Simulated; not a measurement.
The calculation used DFT PBE, scalar-relativistic, plane waves, PAW. All cells share a 420 eV cutoff and Γ-centred k meshes spaced about 0.3 Å⁻¹ or finer (0.25 for metals, 2π included). No spin polarisation.

These are static total energies at zero pressure.

Two forms of Re3B were relaxed alike.

1.

```
Re B
1.0
     2.83432    0.00000    0.00000
    -1.41716    2.45459    0.00000
     0.00000    0.00000    7.40360
Re B
3 1
Direct
  0.33333 0.66667 0.79734
  0.33333 0.66667 0.20266
  0.00000 0.00000 0.50000
  0.66667 0.33333 0.00000
```

2.

```
Re B
1.0
     6.51285    0.00000    0.00000
    -3.25642    5.64029    0.00000
     0.00000    0.00000    2.91765
Re B
6 2
Cartesian
  3.8295 3.4508 0.7294
  4.3302 0.5984 0.7294
  1.6096 1.5910 0.7294
  -0.5731 2.1894 2.1882
  -1.0738 5.0419 2.1882
  1.6468 4.0493 2.1882
  0.0000 3.7602 0.7294
  3.2564 1.8801 2.1882
```

Question: Which is lower in energy, and by how much?

Answer: Cell 1 is lower, by 194 meV/atom. Cell 1 has space group P-6m2 (No. 187), 12.9 Å³/atom and no gap on its mesh; cell 2 has space group P6_3/m (No. 176), 13.4 Å³/atom and no gap. Counting Re atoms around B (those within 1.25 times the shortest such distance or 1.15 times the sum of covalent radii, 1.27 where that leaves under three; a plus sign parts nearer from farther groups), cell 1 has B 6 and cell 2 has B 6+3. The denser one is the lower, and pressure would at first widen the difference. In cell 1, Re on a site of symmetry 3m is surrounded by 3 B at 2.22 Å, 9 Re at 2.74–2.83 Å and 1 Re at 3.00 Å; around Re on a site of symmetry -6m2 lie 12 Re at 2.74–2.83 Å; B has 6 Re at 2.22 Å. In cell 2, Re has 2 B at 2.22 Å, 4 Re at 2.69 Å, 1 B at 2.70 Å and 6 Re at 2.86–2.92 Å; around B lie 6 Re at 2.22 Å, 3 Re at 2.70 Å and 2 B at 2.92 Å. Both come from trial cells of a structure search. A cell as deposited in COD, relaxed alike to Cmcm, lies 121 meV/atom below the lower of the two.

These runs have no spin–orbit coupling, which can matter for Re. Trial moments fell under 0.15 μB along the way in P-6m2 and P6_3/m; another start might hold them. With atoms moved at random, cell 1 came back. Cell 2 had no clear such test and can be a saddle point.

Wall times with 4 to 8 atoms in the input, where recorded: PBE single point (2 runs), 5.1 to 9.1 s each; PBE cell relaxation (3 runs), 21 to 87 s each. They ran on one thread of Intel Xeon 6975P-C (Granite Rapids). Launch command: `dft run input.yaml --threads 1 --pin off --max-ram 2560MiB --backend cpu --events-out ev --progress --plain --runs-dir out`. The times give a sense of scale, and aren't a controlled comparison. The hosts were shared with other jobs. The program was a development build.
